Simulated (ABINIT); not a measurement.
Runs of ABINIT 10.8.3 (patched build) on LaSe. It takes space group Fm-3m (No. 225, cubic). Conventional cell: a = 6.060 Å, b = 6.060 Å, c = 6.060 Å, α = 90.00°, β = 90.00°, γ = 90.00°. La (site symmetry m-3m) has 6 Se at 3.03 Å as nearest neighbours. Around Se (site symmetry m-3m) lie 6 La at 3.03 Å. 

```csv
task,level,potentials or basis,k mesh,mesh quality,gap on the mesh (eV),pressure (GPa)
single point,LDA,JTH PAW LDA v2.0,10 × 10 × 10,not flagged,none,(b)
band structure,rPW86PBE,JTH PAW PBE v2.0,8 × 8 × 8,not flagged,none,5.9
band structure,LDA,JTH PAW LDA v2.0,8 × 8 × 8,not flagged,none,-2.9
single point,PBEsol,JTH PAW PBE v2.0,3 × 3 × 3,coarse,none,-0.7
band structure,PW91,JTH PAW PBE v2.0,8 × 8 × 8,not flagged,none,(a)
single point,PBEsol,JTH PAW PBE v2.0,5 × 5 × 5,not flagged,none,-1.3
band structure,AM05,JTH PAW PBE v2.0,8 × 8 × 8,not flagged,none,-1.0
single point,PBEsol,JTH PAW PBE v2.0,10 × 10 × 10,not flagged,none,-1.3
```

Alike in all rows: no spin polarisation; cell as given; cutoff (eV) 680; smearing fermi-dirac 0.05 eV.

Q: Fill in the values left out.

A: (a) 1.8; (b) -3.0.

Caveats: some runs use coarse meshes; the PAW data sets were made with another functional, which shifts forces and pressure a little (some runs); spin-orbit coupling is left out, which moves the levels of the heavy elements (some runs).

A k mesh can miss the band edges, and the runs leave out spin-orbit coupling on La, Se.

A gap of «none» marks a metal or a gap under the smearing width.

Runs at the PBE level aren't shown here.

Wall-clock times with 2 atoms in the input: PBEsol single point (3 runs), 19 to 61 s each; LDA single point, 56 s; LDA band structure, 2.3 min; AM05 band structure, 2.4 min; rPW86PBE band structure, 3.1 min; PW91 band structure, 3.5 min. They ran on one thread of Arm Neoverse N1 or Arm Neoverse V1. Launch command: `abinit run.abi > log 2>&1`. The times give a sense of scale, and aren't a controlled comparison. The hosts were shared with other jobs, which can slow a run.
